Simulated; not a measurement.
**Several inputs for MgH8C2S2N2O4**

Cell: a structure deposited in the COD, its atoms then relaxed with PBE in this cell.

```cif
data_MgH8C2S2N2O4
_symmetry_space_group_name_H-M 'P2_1/c'
_symmetry_Int_Tables_number 14
_cell_length_a 7.8690
_cell_length_b 9.0300
_cell_length_c 7.4880
_cell_angle_alpha 90.000
_cell_angle_beta 113.630
_cell_angle_gamma 90.000
loop_
_atom_site_label
_atom_site_type_symbol
_atom_site_symmetry_multiplicity
_atom_site_Wyckoff_symbol
_atom_site_fract_x
_atom_site_fract_y
_atom_site_fract_z
Mg Mg 2 a 0.0000 0.0000 0.0000
H3 H 4 e 0.2509 0.9428 0.8409
H7 H 4 e 0.8699 0.1959 0.6803
H11 H 4 e 0.7886 0.0381 0.6113
H15 H 4 e 0.3241 0.8792 0.0503
C C 4 e 0.7283 0.7102 0.8600
S S 4 e 0.5975 0.5614 0.8122
N N 4 e 0.8225 0.8165 0.8982
O31 O 4 e 0.2094 0.8858 0.9299
O35 O 4 e 0.8832 0.0913 0.7208
```

One atom of each set is listed.

Reference run. Computed with an electronic-structure code: DFT, PBE, plane waves and PAW, scalar-relativistic, 420 eV cutoff, Γ-centred 3×2×3 k-points, Fermi–Dirac smearing 0.02 eV.

It gives V_zz (10²¹ V/m²) S 21.7 (η 0.08), O35 -14.90 (η 0.67), N -3.68 (η 0.13), among others. Each of these runs changes the input as listed (caps on SCF iterations aside):

A. kpoints.mp_grid.grid: [3, 2, 3] → [1, 1, 1]
B. scf.occupations.width: 0.02 → not typed; scf.occupations.method: fermi_dirac → tetrahedron

Task: How does each run end, and how far do the gradients move?

Result: 

| run | S V_zz (η) | O35 V_zz (η) | N V_zz (η) | largest change of a gradient tensor, all atoms | note |
| --- | --- | --- | --- | --- | --- |
| A | 21.8 (0.08) | -15.04 (0.67) | -3.68 (0.20) | 0.23 | converged; mesh coarser than the reference's |
| B | 21.7 (0.08) | -14.90 (0.67) | -3.68 (0.13) | 0.00 | converged |

Run A moves them most, on O35 (V_zz from -14.90 to -15.04); against its own size the tensor moves most on N among sites above 0.3 (by 0.15, V_zz from -3.68 to -3.68).

On the reference run: The lattice is static: at room temperature water may turn and average the couplings of its hydrogen.

Time and hardware: 3 timed runs behind this (inputs of 38 atoms) took 7.6 s to 5 min of wall time each, on one thread of Intel Xeon Platinum 8488C (Sapphire Rapids). Launch command: `dft run input.yaml --threads 1 --pin off --max-ram 3072MiB --backend cpu --events-out ev --progress --plain --runs-dir out`. The hosts were shared, so the times are rough. The program was a development build.
